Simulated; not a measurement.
# KTaO3: a line through an energy map

How does the energy of KTaO3 (Pm-3m, No. 221; 5 atoms in the cell) vary with normal strain along z, at normal strain along x = −15.0 %?

Method: DFT PBEsol, scalar-relativistic, plane waves, PAW.

1 further run of the same task is left out (set aside as unsound or not needed).

## Step 1: The structure to begin with

The structure is cubic, space group Pm-3m (No. 221). The conventional cell has a = 3.985 Å, b = 3.985 Å, c = 3.985 Å, α = 90.00°, β = 90.00°, γ = 90.00°. K (site symmetry m-3m) is surrounded by 12 O at 2.82 Å. Ta (site symmetry m-3m) has 6 O at 1.99 Å as nearest neighbours. Around O (site symmetry 4/mmm) lie 2 Ta at 1.99 Å and 4 K at 2.82 Å.

Coordinates:

```cif
data_structure
_symmetry_space_group_name_H-M 'Pm-3m'
_symmetry_Int_Tables_number 221
_cell_length_a 3.9854
_cell_length_b 3.9854
_cell_length_c 3.9854
_cell_angle_alpha 90.000
_cell_angle_beta 90.000
_cell_angle_gamma 90.000
_cell_volume 63.30
loop_
_atom_site_label
_atom_site_type_symbol
_atom_site_symmetry_multiplicity
_atom_site_Wyckoff_symbol
_atom_site_fract_x
_atom_site_fract_y
_atom_site_fract_z
_atom_site_occupancy
K1 K 1 b 0.50000 0.50000 0.50000 1
Ta1 Ta 1 a 0.00000 0.00000 0.00000 1
O1 O 3 d 0.50000 0.00000 0.00000 1
```

This cell was relaxed beforehand with the same method: volume 12.66 Å³/atom, gap on the mesh 2.14 eV.

## Step 2: What is varied

The energy is mapped over two homogeneous strains (x along [1 0 0], y along [0 1 0], z along [0 0 1] of the conventional cell).

The axes are (1) normal strain along x: 5 values from −15.0 %; (2) normal strain along z: 5 values from −11.0 %.

Nothing else is relaxed (symmetry fixes all fractional coordinates). Energies count from the relaxed crystal. Points are written as (first, second).

## Step 3: Grid point (−15.0 %, −11.0 %)

input.yaml

```yaml
crystal:
  lattice:
    - [3.3875543774, 0.0, 0.0]
    - [0.0, 3.9853580911, 0.0]
    - [0.0, 0.0, 3.5469687011]
  atoms:
    - { symbol: K, position: [0.5, 0.5, 0.5] }
    - { symbol: Ta, position: [0.0, 0.0, 0.0] }
    - { symbol: O, position: [0.5, 0.0, 0.0] }
    - { symbol: O, position: [0.0, 0.5, 0.0] }
    - { symbol: O, position: [0.0, 0.0, 0.5] }
basis:
  ecutwfc: 520.0
kpoints:
  mp_grid: { grid: [8, 8, 8] }
hamiltonian:
  xc: pbesol
  pseudopotentials: { kind: paw }
scf:
  occupations: { method: gaussian, width: 0.05 }
output:
  forces: true
  stress: true
  eigenvalues: true
```

Launch:

```sh
dft run input.yaml --threads 1 --pin off --max-ram 2048MiB --backend cpu --events-out ev --progress --plain --runs-dir out
```

Further runs follow: the other points of the line.

What does the calculation give? Wanted: for each run, normal strain along z; energy; slope; pressure.

**Answer**, as computed:

```
normal strain along z (%)  step  energy (meV/atom)  slope (meV/atom per %)  pressure (GPa)  band gap on the k-mesh (eV)
                    −11.0     3               1197                     −90             120                        1.709
                     −5.5     4                850                     −41              86                        1.717
                      0.0     5                715                     −11              64                        1.748
                      5.5     6                704                       6              49                        1.764
                     11.0     7                765                      15              39                        1.659
```

Energies count from the relaxed crystal. Slopes come from the forces (and the stress, where the cell changes), not from differences of energies.

The lowest point of the line is at 5.5 %, 704 meV/atom from the zero. A fit to energies and slopes at the lowest point and its two neighbours puts the minimum at 3.24 %, with a curvature of about 2.9 meV/atom per %². Divided by the reference volume, that is a stiffness of about 370 GPa for this pattern of strain. The highest point computed, at −11.0 %, lies 493 meV/atom above the lowest. This is one cut through a surface in two coordinates; the map's lowest point lies off it. Spin-orbit coupling is left out, which matters for the bands of Ta.

The gaps are Kohn-Sham values of a semilocal functional, not quasiparticle or optical gaps. Such gaps usually fall short of the measured ones.

**Sources of the measured values.**

Potassium tantalate is a framework of corner-sharing TaO₆ octahedra, with partly covalent Ta–O bonds and K⁺ in the cavities, and its cubic cell has a reported edge of 3.989 Å, a value quoted from earlier work [1]. The stiffness of this framework appears in the elastic constants from earlier Brillouin scattering: C₁₁ = 4.344 ± 0.049, C₁₂ = 1.027 ± 0.038 and C₄₄ = 0.990 ± 0.020, in 10¹¹ N/m² [2].

Against the oxygen cage, the polar transverse optic mode is soft. Inelastic neutron scattering on single crystals gives 2.6 meV near the zone centre at 10 K [3], and a squared frequency that saturates at about 6 meV² below 10 K [2], or about 2.4 meV. Zero-point motion and anharmonicity stiffen this mode, so a static harmonic calculation can place it too low or even make it unstable.

The same softness makes the permittivity large: about 4000 at 10 K in an oxygen-annealed ceramic made from powder with 2 mol% K excess [4], and about 5700 at low temperature for a (111) substrate under EuO [5]. The latter is derived from carrier density against gate voltage, in a parallel-plate approximation, and is higher than capacitance measurements on single crystals usually give (roughly 4000 to 4500). In the ceramics, larger grains are argued to raise the permittivity [4].

Calorimetry on crushed ceramics gives a specific heat rising from about 400 J/(K kg) at 300 K to about 500 J/(K kg) at 1000 K, within 10% [4].

Room-temperature photoluminescence of a pristine crystal peaks at 3.5 eV, assigned to near-band-edge emission [1]; this is an emission energy, not an absorption threshold.

Sources

[1] "Oxygen vacancy induced electronic structure modification of KTaO$_3$" (2020, arXiv:2005.13281)
[2] "Low energy phonon spectrum and its parameterization in pure KTaO3 under 80 K" (2000, arXiv:cond-mat/0009009)
[3] "The Broad Brillouin Doublet and CP of Ktao_3 : Second Sound vs. Two-Phonon Difference Scattering" (2000, arXiv:cond-mat/0009011)
[4] "Dense and single-phase KTaO$_{3}$ ceramics obtained by spark plasma sintering" (2023, arXiv:2308.14403)
[5] "Tunable superconductivity and its origin at KTaO3 interfaces" (2023, doi:10.1038/s41467-023-36309-2)

Timing: 7 timed runs behind this (inputs of 5 atoms) took 14 s to 9.8 min of wall time each (median 22 s), on one thread of Arm Neoverse N1. Of these: PBEsol single point (5 runs), 14 to 24 s each; PBEsol cell relaxation, 31 s. This isn't a like-for-like benchmark. The hosts were shared with other jobs. The program was a development build.
